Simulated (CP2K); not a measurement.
The system is SiC (Moissanite 3C).

```
Si C
1.0
     3.08157    0.00000    0.00000
     1.54079    2.66872    0.00000
     1.54079    0.88957    2.51609
Si C
1 1
Cartesian
  0.0000 0.0000 0.0000
  4.6224 2.6687 1.8871
```

Base run:

```yaml
Program: CP2K 2026.2
Functional: r2SCAN
Potentials_or_basis: POTENTIAL_UZH Si GTH-PBE-q4, C GTH-PBE-q4; TZVP-MOLOPT-PBE-GTH basis
Density_cutoff: 9184 eV
k_mesh: 10 × 10 × 10
Occupations: fermi-dirac, width 0.05 eV
Spin: no spin polarisation
```

Its results: band gap on the k mesh 1.88 eV, indirect (least direct gap 5.27 eV); pressure 0.5 GPa.

Problem. After a change of settings the same cell gave: band gap on the k mesh 1.41 eV, indirect (least direct gap 4.62 eV); pressure 1.8 GPa. Which change was it?
A. functional from r2SCAN to HLE16
B. functional from r2SCAN to BLYP
C. functional from r2SCAN to LDA
D. functional from r2SCAN to BEEF-vdW

Solution. C.

r2SCAN gives the wider gap, since meta-GGAs in the generalised Kohn-Sham scheme recover part of the derivative discontinuity.

Caveats: the potentials were made for another functional, which shifts forces and pressure; the basis of atomic orbitals isn't converged, which shifts pressures, moduli and gaps.

Timing: 7 timed runs behind this (inputs of 2 atoms) needed 44 to 87 s of wall time each (median 46 s), on one thread of Arm Neoverse V2. For example: LDA band structure, 44 s; BLYP band structure, 46 s; HLE16 band structure, 51 s; r2SCAN band structure, 87 s. Each time covers all that its run computed. The hosts were shared, so the times are rough.
